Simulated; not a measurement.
# IrW: molecular dynamics by PAW and LAPW

Aim: follow IrW in time (20 steps of 3 fs at constant energy, with velocities drawn for 500 K) with PAW and LAPW. Both runs start alike, so that frozen cores can be judged against all electrons.

Program: an electronic-structure code. Level of theory: DFT PBE, scalar-relativistic. These are calculated values, not measurements.

### Step 1. Starting point

The cell holds 4 atoms (Ir2W2): a = 4.452 Å, b = 2.760 Å, c = 4.811 Å, α = 90.00°, β = 90.00°, γ = 90.00°.

Structure file:

```cif
data_structure
_symmetry_space_group_name_H-M 'P 1'
_symmetry_Int_Tables_number 1
_cell_length_a 4.4520
_cell_length_b 2.7600
_cell_length_c 4.8110
_cell_angle_alpha 90.000
_cell_angle_beta 90.000
_cell_angle_gamma 90.000
_cell_volume 59.12
loop_
_atom_site_label
_atom_site_type_symbol
_atom_site_fract_x
_atom_site_fract_y
_atom_site_fract_z
_atom_site_occupancy
Ir1 Ir 0.25000 0.50000 0.66700 1
Ir2 Ir 0.75000 0.50000 0.33300 1
W1 W 0.25000 0.00000 0.16700 1
W2 W 0.75000 0.00000 0.83300 1
```

The geometry is a database entry used as it stands. It may stem from high pressure or temperature, or be incomplete, so it serves as a test cell.

### Step 2. PAW on the default files

Input file input.yaml:

```yaml
crystal:
  lattice:
    - [4.452, 0.0, 0.0]
    - [0.0, 2.76, 0.0]
    - [0.0, 0.0, 4.811]
  atoms:
    - { symbol: Ir, position: [0.25, 0.5, 0.667] }
    - { symbol: Ir, position: [0.75, 0.5, 0.333] }
    - { symbol: W, position: [0.25, 0.0, 0.167] }
    - { symbol: W, position: [0.75, 0.0, 0.833] }
kpoints:
  mp_grid: { grid: [4, 7, 4] }
scf:
  occupations: { method: fermi_dirac, width: 0.08 }
hamiltonian:
  xc: pbe
  pseudopotentials: { kind: paw }
output:
  forces: true
  stress: true
md:
  timestep: 3.0
  n_steps: 20
  ensemble: nve
  temperature: 500
  initial_velocities: maxwell_boltzmann
  seed: 153554
```

The run is started by

```console
> dft run input.yaml --threads 2 --pin off --max-ram 6144MiB --backend cpu --events-out ev --progress --plain --runs-dir out
```

The program printed, shortened:

```text
Warning: md: disabling space-group detection — thermal motion breaks the input geometry's symmetry, so no spatial operation reduces the k-mesh or symmetrises the density; time reversal is kept, so that k and −k are solved as one point where they differ and the mesh holds both, and exact [...]
Warning: output.stress: scf.convergence.dr2_threshold = 4e-9 eV (the default of an md: trajectory) is looser than the 4e-10 eV advised for a printed stress (1e-10 eV for each atom of the cell: 4). What an SCF threshold leaves in a stress goes as its square root, and in the free energy as [...]
Pseudopotentials: kind: paw
Pseudopotential: Ir, paw, valence charge 17, recommended cutoff 420 eV (normal)
Pseudopotential: W, paw, valence charge 14, recommended cutoff 420 eV (normal)
Functional definition: PBE
[...]
Crystal: 4 atoms, lattice volume = 59.115 Å³
Basis set: ecut = 420 eV, 1163 PW (Γ), exchange–correlation on 60×40×72 points (8 copies of the dense FFT grid, shifted against one another)
Bands: 38, of which v1, the nominal top of the filled ones, is band 31 counted from 1 (30 counted from 0)
Symmetry: 1 space group operations
k-points: 58 of 112 (time reversal used)
[...]
SCF iter   1: F=—  HF=-44641.463373 eV  |F-HF|=—  |Δ(HF+E_count)|=         —  Δρ=8.66e-3  dr2=2.84e-2  ethr=1.77e-3  ⟨swp⟩=5.4  Hψ=7471  notcnv=0  defer=3
[...]
md step     0: t =     0.00 fs  T =   500.0 K  F+E_penalty+E_count = -44641.46797248 eV  E_kin = 0.193890 eV  conserved = -44641.27408249 eV  P_inst = 8.7674 GPa  (7 SCF iters)
[...]
md step     4: t =    12.00 fs  T =   383.8 K  F+E_penalty+E_count = -44641.42283820 eV  E_kin = 0.148837 eV  conserved = -44641.27400147 eV  P_inst = 8.9028 GPa  (6 SCF iters)
[...]
md step     5: t =    15.00 fs  T =   345.8 K  F+E_penalty+E_count = -44641.40807622 eV  E_kin = 0.134104 eV  conserved = -44641.27397252 eV  P_inst = 8.9954 GPa  (3 SCF iters)
[...]
SCF iter   2: F=-44641.392800 eV  HF=-44641.392800 eV  |F-HF|=6.40e-10  |Δ(HF+E_count)|=   4.05e-9  Δρ=1.90e-6  dr2=1.60e-9  ethr=6.45e-12  ⟨swp⟩=2.4  Hψ=7997  notcnv=0
[...]
```

### Step 3. The output, continued: 20 steps of 3.0 fs from 500 K

Output, continued, shortened:

```text
md step     6: t =    18.00 fs  T =   306.5 K  F+E_penalty+E_count = -44641.39279995 eV  E_kin = 0.118859 eV  conserved = -44641.27394137 eV  P_inst = 9.1042 GPa  (2 SCF iters)
[...]
md step     9: t =    27.00 fs  T =   193.9 K  F+E_penalty+E_count = -44641.34904538 eV  E_kin = 0.075198 eV  conserved = -44641.27384729 eV  P_inst = 9.4801 GPa  (3 SCF iters)
[...]
md step    12: t =    36.00 fs  T =   115.9 K  F+E_penalty+E_count = -44641.31874131 eV  E_kin = 0.044961 eV  conserved = -44641.27378062 eV  P_inst = 9.8265 GPa  (3 SCF iters)
[...]
md step    15: t =    45.00 fs  T =    96.8 K  F+E_penalty+E_count = -44641.31129121 eV  E_kin = 0.037522 eV  conserved = -44641.27376949 eV  P_inst = 10.0382 GPa  (2 SCF iters)
[...]
SCF converged after 6 iterations
Free energy (F): -44641.350035 eV
[...]
E sigma→0 (E₀):  -44641.330305 eV
Entropy (-TS):   -0.039461 eV (-9.865 meV/atom)
Fermi energy:    24.175954 eV
[...]
--- Forces (eV/Å), atoms counted from 1 ---
  atom   1  Ir     0.83525998    -0.93843249     0.60289180
  atom   2  Ir    -0.36913198    -0.50335970    -0.92474912
  atom   3  W      0.39135417     1.01642495     0.27590528
  atom   4  W     -0.85748252     0.42536657     0.04595251
[...]
--- Stress (GPa, compression-positive) ---
       10.710073      -0.394624      -0.128077
       -0.394623       7.837465      -0.157710
       -0.128077      -0.157710      10.940031
  P = ⅓ Tr σ = 9.8292 GPa (98.292 kbar)
--- MD trajectory: 20 steps, t = 0.0 → 60.0 fs ---
  final state: T = 196.4 K   F+E_penalty+E_count = -44641.35003548 eV   E_kin = 0.076158 eV
  conserved energy: peak-to-peak 3.164e-4 eV (7.910e-5 eV/atom) over 60.0 fs
```

It took 86 s on 2 threads of Arm Neoverse V1, shared host; peak memory 0.44 GiB.

### Step 4. Frames and traces

The trajectory, every 2 steps (energies from step 0); msd is the mean square displacement from the start, the centre of mass held:

```tsv
time (fs)	T (K)	potential energy change (meV/atom)	total energy change (meV/atom)	pressure (GPa)	msd W (Å²)	msd Ir (Å²)
0.0	500	0.0	0.00	8.8	0.000	0.000
6.0	451	4.8	0.01	8.8	0.000	0.000
12.0	384	11.3	0.02	8.9	0.001	0.001
18.0	307	18.8	0.04	9.1	0.001	0.001
24.0	229	26.3	0.05	9.4	0.002	0.002
30.0	163	32.8	0.07	9.6	0.003	0.003
36.0	116	37.3	0.08	9.8	0.004	0.003
42.0	96	39.3	0.08	10.0	0.005	0.004
48.0	105	38.4	0.08	10.1	0.005	0.004
54.0	140	34.9	0.07	10.1	0.006	0.003
60.0	196	29.5	0.05	10.0	0.006	0.003
```

time (fs), T (K) and a bar:
```
      0.0        500 ##############################
      3.0        478 ############################
      6.0        451 ##########################
      9.0        419 ########################
     12.0        384 #####################
     15.0        346 ###################
     18.0        307 ################
     21.0        267 #############
     24.0        229 ##########
     27.0        194 #######
     30.0        163 #####
     33.0        136 ###
     36.0        116 #
     39.0        102 
     42.0         96 
     45.0         97 
     48.0        105 #
     51.0        120 ##
     54.0        140 ###
     57.0        166 #####
     60.0        196 #######
```

### Step 5. Positions and forces

Positions (Å) and forces (eV/Å):

```xyz
4
Lattice="4.452 0.000 0.000 0.000 2.760 0.000 0.000 0.000 4.811" Properties=species:S:1:pos:R:3:forces:R:3 pbc="T T T" time_fs=6.0 T=451 dE=0.0190
Ir    1.105    1.391    3.201    0.206   -0.135    0.819
Ir    3.342    1.384    1.613   -0.125   -0.085   -0.898
W     1.108   -0.013    0.800    0.054    0.146    0.438
W     3.349   -0.003    4.007   -0.135    0.074   -0.359
4
Lattice="4.452 0.000 0.000 0.000 2.760 0.000 0.000 0.000 4.811" Properties=species:S:1:pos:R:3:forces:R:3 pbc="T T T" time_fs=15.0 T=346 dE=0.0599
Ir    1.095    1.407    3.193    0.510   -0.334    0.996
Ir    3.347    1.391    1.626   -0.310   -0.210   -1.190
W     1.101   -0.032    0.797    0.152    0.361    0.450
W     3.362   -0.008    4.006   -0.352    0.183   -0.256
4
Lattice="4.452 0.000 0.000 0.000 2.760 0.000 0.000 0.000 4.811" Properties=species:S:1:pos:R:3:forces:R:3 pbc="T T T" time_fs=24.0 T=229 dE=0.1052
Ir    1.086    1.422    3.188    0.774   -0.524    1.095
Ir    3.350    1.396    1.634   -0.464   -0.324   -1.388
W     1.094   -0.049    0.796    0.259    0.563    0.438
W     3.375   -0.011    4.003   -0.569    0.285   -0.145
4
Lattice="4.452 0.000 0.000 0.000 2.760 0.000 0.000 0.000 4.811" Properties=species:S:1:pos:R:3:forces:R:3 pbc="T T T" time_fs=30.0 T=163 dE=0.1311
Ir    1.082    1.430    3.188    0.909   -0.639    1.111
Ir    3.351    1.399    1.636   -0.535   -0.390   -1.453
W     1.090   -0.059    0.797    0.324    0.685    0.421
W     3.382   -0.013    4.001   -0.698    0.344   -0.079
4
Lattice="4.452 0.000 0.000 0.000 2.760 0.000 0.000 0.000 4.811" Properties=species:S:1:pos:R:3:forces:R:3 pbc="T T T" time_fs=36.0 T=116 dE=0.1492
Ir    1.080    1.438    3.189    0.998   -0.741    1.084
Ir    3.351    1.401    1.636   -0.572   -0.444   -1.459
W     1.087   -0.068    0.798    0.377    0.792    0.399
W     3.387   -0.015    3.999   -0.804    0.393   -0.025
4
Lattice="4.452 0.000 0.000 0.000 2.760 0.000 0.000 0.000 4.811" Properties=species:S:1:pos:R:3:forces:R:3 pbc="T T T" time_fs=45.0 T=97 dE=0.1567
Ir    1.080    1.447    3.195    1.035   -0.859    0.967
Ir    3.349    1.403    1.631   -0.558   -0.499   -1.357
W     1.084   -0.078    0.801    0.424    0.919    0.360
W     3.393   -0.015    3.995   -0.901    0.438    0.030
4
Lattice="4.452 0.000 0.000 0.000 2.760 0.000 0.000 0.000 4.811" Properties=species:S:1:pos:R:3:forces:R:3 pbc="T T T" time_fs=54.0 T=140 dE=0.1397
Ir    1.084    1.452    3.204    0.951   -0.926    0.769
Ir    3.345    1.402    1.620   -0.466   -0.515   -1.132
W     1.082   -0.085    0.805    0.421    0.997    0.313
W     3.394   -0.013    3.992   -0.907    0.444    0.049
4
Lattice="4.452 0.000 0.000 0.000 2.760 0.000 0.000 0.000 4.811" Properties=species:S:1:pos:R:3:forces:R:3 pbc="T T T" time_fs=60.0 T=196 dE=0.1179
Ir    1.089    1.453    3.213    0.835   -0.938    0.603
Ir    3.341    1.401    1.610   -0.369   -0.503   -0.925
W     1.082   -0.087    0.809    0.391    1.016    0.276
W     3.393   -0.011    3.990   -0.857    0.425    0.046
```

### Step 6. All-electron LAPW

Edit input.yaml of step 2 so:

```diff
@@ -16,3 +16,3 @@
   xc: pbe
-  pseudopotentials: { kind: paw }
+  pseudopotentials: { kind: all_electron, lapw: { basis_error: 0.001 } }
 output:
```

The run is started by

```console
> dft run input.yaml --threads 2 --pin off --max-ram 6144MiB --backend cpu --events-out ev --progress --plain --runs-dir out
```

The program printed, shortened:

```text
Warning: md: disabling space-group detection — thermal motion breaks the input geometry's symmetry, so no spatial operation reduces the k-mesh or symmetrises the density; time reversal is kept, so that k and −k are solved as one point where they differ and the mesh holds both, and exact [...]
LAPW: plane waves up to 9.003 Å⁻¹, error target 1.0e-3 eV per atom; small_component_spin mean_spin; W in spheres of 1.332 Å, 44 of its electrons in bands, Dirac shells []; Ir in spheres of 1.324 Å, 41 of its electrons in bands, Dirac shells []
[...]
Pseudopotentials: kind: all_electron
Pseudopotential: Ir, LAPW, valence charge 41, Koelling and Harmon's equation, gaussian nucleus
Pseudopotential: W, LAPW, valence charge 44, Koelling and Harmon's equation, gaussian nucleus
[... 1 set-up line as earlier in the session ...]
[...]
Crystal: 4 atoms, lattice volume = 59.115 Å³
Basis set: ecut = 308.7813128174474 eV, 723 PW (Γ), exchange–correlation at level 2
[...]
the basis was enlarged: its passes take 1.2 MiB over the memory plan, 2 of 2 planned eigensolver slots
[...]
md step     0: t =     0.00 fs  T =   500.0 K  F+E_penalty+E_count = -1848457.59929309 eV  E_kin = 0.193890 eV  conserved = -1848457.40540309 eV  P_inst = 8.8255 GPa  (15 SCF iters)
[...]
md step     2: t =     6.00 fs  T =   451.2 K  F+E_penalty+E_count = -1848457.58032547 eV  E_kin = 0.174955 eV  conserved = -1848457.40537052 eV  P_inst = 8.8401 GPa  (11 SCF iters)
[...]
md step     4: t =    12.00 fs  T =   384.0 K  F+E_penalty+E_count = -1848457.55422216 eV  E_kin = 0.148899 eV  conserved = -1848457.40532322 eV  P_inst = 8.9598 GPa  (11 SCF iters)
[...]
md step     6: t =    18.00 fs  T =   306.6 K  F+E_penalty+E_count = -1848457.52416730 eV  E_kin = 0.118904 eV  conserved = -1848457.40526317 eV  P_inst = 9.1607 GPa  (4 SCF iters)
md step     7: t =    21.00 fs  T =   267.3 K  F+E_penalty+E_count = -1848457.50886872 eV  E_kin = 0.103638 eV  conserved = -1848457.40523116 eV  P_inst = 9.2807 GPa  (3 SCF iters)
md step     8: t =    24.00 fs  T =   229.2 K  F+E_penalty+E_count = -1848457.49408656 eV  E_kin = 0.088887 eV  conserved = -1848457.40519937 eV  P_inst = 9.4074 GPa  (3 SCF iters)
```

### Step 7. The output, continued: 20 steps of 3.0 fs from 500 K, LAPW in place of PAW files

Output, continued, shortened:

```text
md step     9: t =    27.00 fs  T =   193.9 K  F+E_penalty+E_count = -1848457.48034053 eV  E_kin = 0.075171 eV  conserved = -1848457.40516918 eV  P_inst = 9.5355 GPa  (2 SCF iters)
[...]
md step    12: t =    36.00 fs  T =   115.6 K  F+E_penalty+E_count = -1848457.44972838 eV  E_kin = 0.044844 eV  conserved = -1848457.40510226 eV  P_inst = 9.8821 GPa  (10 SCF iters)
[...]
md step    15: t =    45.00 fs  T =    96.3 K  F+E_penalty+E_count = -1848457.44221336 eV  E_kin = 0.037340 eV  conserved = -1848457.40509114 eV  P_inst = 10.0928 GPa  (3 SCF iters)
[...]
md step    18: t =    54.00 fs  T =   139.9 K  F+E_penalty+E_count = -1848457.45918946 eV  E_kin = 0.054265 eV  conserved = -1848457.40514178 eV  P_inst = 10.1273 GPa  (3 SCF iters)
[...]
NSCF: frozen V_eff on 58 k-points
[...]
SCF converged after 10 iterations
Free energy (F): -1848457.480963 eV
[...]
E sigma→0 (E₀):  -1848457.461213 eV
Entropy (-TS):   -0.039500 eV (-9.875 meV/atom)
Fermi energy:    30.635832 eV
[...]
--- Forces (eV/Å), atoms counted from 1 ---
  atom   1  Ir     0.83474785    -0.93820824     0.60459687
  atom   2  Ir    -0.36867088    -0.50343570    -0.92608082
  atom   3  W      0.39166502     1.01610832     0.27506963
  atom   4  W     -0.85774208     0.42553486     0.04641659
[...]
--- Stress (GPa, compression-positive) ---
       10.769624      -0.394895      -0.129863
       -0.394895       7.878155      -0.161374
       -0.129863      -0.161374      11.001476
  P = ⅓ Tr σ = 9.8831 GPa (98.831 kbar)
--- Band table (eV; the first three rows and the last of 58) ---
[...]
--- MD trajectory: 20 steps, t = 0.0 → 60.0 fs ---
  final state: T = 195.9 K   F+E_penalty+E_count = -1848457.48096330 eV   E_kin = 0.075981 eV
  conserved energy: peak-to-peak 3.154e-4 eV (7.885e-5 eV/atom) over 60.0 fs
```

Run time: 49 min. Hardware: 2 threads of Arm Neoverse V1, shared host; peak memory 1.2 GiB.

### Step 8. What the atoms did

The trajectory, every 2 steps (energies from step 0); msd is the mean square displacement from the start, the centre of mass held:

```tsv
time (fs)	T (K)	potential energy change (meV/atom)	total energy change (meV/atom)	pressure (GPa)	msd W (Å²)	msd Ir (Å²)
0.0	500	0.0	0.00	8.8	0.000	0.000
6.0	451	4.7	0.01	8.8	0.000	0.000
12.0	384	11.3	0.02	9.0	0.001	0.001
18.0	307	18.8	0.04	9.2	0.001	0.001
24.0	229	26.3	0.05	9.4	0.002	0.002
30.0	162	32.8	0.07	9.7	0.003	0.003
36.0	116	37.4	0.08	9.9	0.004	0.003
42.0	95	39.4	0.08	10.0	0.005	0.004
48.0	104	38.5	0.08	10.1	0.005	0.004
54.0	140	35.0	0.07	10.1	0.006	0.003
60.0	196	29.6	0.05	10.1	0.006	0.003
```

time (fs), T (K) and a bar:
```
      0.0        500 ##############################
      3.0        478 ############################
      6.0        451 ##########################
      9.0        419 ########################
     12.0        384 #####################
     15.0        346 ###################
     18.0        307 ################
     21.0        267 #############
     24.0        229 ##########
     27.0        194 #######
     30.0        162 #####
     33.0        136 ###
     36.0        116 #
     39.0        102 
     42.0         95 
     45.0         96 
     48.0        104 #
     51.0        119 ##
     54.0        140 ###
     57.0        166 #####
     60.0        196 #######
```

### Step 9. Summary of results

```
                                   quantity                                    value
                                PAW: length                         20 steps of 3 fs
      PAW: temperature, first and last step                            500 and 196 K
              PAW: temperature, second half             mean 131 K, from 96 to 196 K
         PAW: potential energy, second half  +36 meV/atom from this run's first step
    PAW: largest change of the total energy                            0.08 meV/atom
 PAW: mean square displacement, second half                     W 0.005, Ir 0.003 Å²
                               LAPW: length                         20 steps of 3 fs
     LAPW: temperature, first and last step                            500 and 196 K
             LAPW: temperature, second half             mean 130 K, from 95 to 196 K
        LAPW: potential energy, second half  +36 meV/atom from this run's first step
   LAPW: largest change of the total energy                            0.08 meV/atom
LAPW: mean square displacement, second half                     W 0.005, Ir 0.003 Å²
```

The temperature starts at 500 K and averages 131 K in the second half, where it ranges from 96 to 196 K. The total energy strays from its start by at most 0.08 meV/atom, 0.3 % of the mean kinetic energy, which is good for a step of 3 fs. No atom gets farther than 0.09 Å from its start, with the drift of the whole removed, against a typical distance of 2.7 Å between sites at the start. From the same start the temperatures of the two runs stay within 0.6 K of each other. 60 fs on 4 atoms is far too short and small for converged averages. The price, with the outputs that each input asks for: 49 min for LAPW against 86 s for PAW, about 30 to one.
